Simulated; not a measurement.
## AlGaN₂: the gap against volume

AlGaN₂, P3m1, a = 3.143 Å, c = 5.093 Å. The structure is a Materials Project entry; whether it is the stable form wasn't checked. The program: r2SCAN, PAW, 500 eV, Γ-centred 12×12×6 mesh on 4 atoms, Gaussian smearing 0.02 eV; no spin polarisation. Shape and atoms are relaxed at each volume; x = ln(V/V0) with V0 = 10.895 Å³/atom. The gap is read at the mesh points alone.

| x | gap y (eV) |
| --- | --- |
| -0.1278 | 4.380 |
| -0.0943 | 4.120 |
| -0.0619 | 3.870 |
| -0.0305 | 3.628 |
| 0.0000 | 3.395 |
| 0.0296 | 3.170 |
| 0.0583 | 2.953 |
| 0.0953 | ? |

Problem. Fit a straight line to the other rows, give the volume deformation potential of the gap and its pressure coefficient, and predict the missing gap. B0 = 204.1 GPa.

Solution. Means x = -0.03237, y = 3.6451; Σ(Δx)² = 0.02693, ΣΔxΔy = -0.2065; the slope is their ratio. y = 3.3969 − 7.6691 x. The slope is the deformation potential a = dE_g/d ln V = -7.67 eV, and dE_g/dP = −a/B0 = 37.6 meV/GPa. At x = 0.0953 the fit asked for gives 2.666 eV. The run gave 2.677 eV, so the fit is 0.011 eV too low, 0.65 % of the span of the series, against an rms of 0.002 eV on the fitted rows. The row lies outside the fitted range. With a term in x² added, a fit to the same known rows predicts 2.674 eV, so most of the miss is curvature that the known rows already hold.

Semilocal functionals give gaps under the measured ones; changes of the gap mostly carry over better.

Wall time of the runs with 4 atoms in the input, where recorded: r2SCAN fixed-volume relaxation (7 runs), 19 to 31 s each on one thread of Intel Xeon 6975P-C (Granite Rapids); r2SCAN cell relaxation, 38 s on one thread of Intel Xeon Platinum 8488C (Sapphire Rapids). Each time covers all that its run computed. The hosts were shared, so the times are rough. The program was a development build.
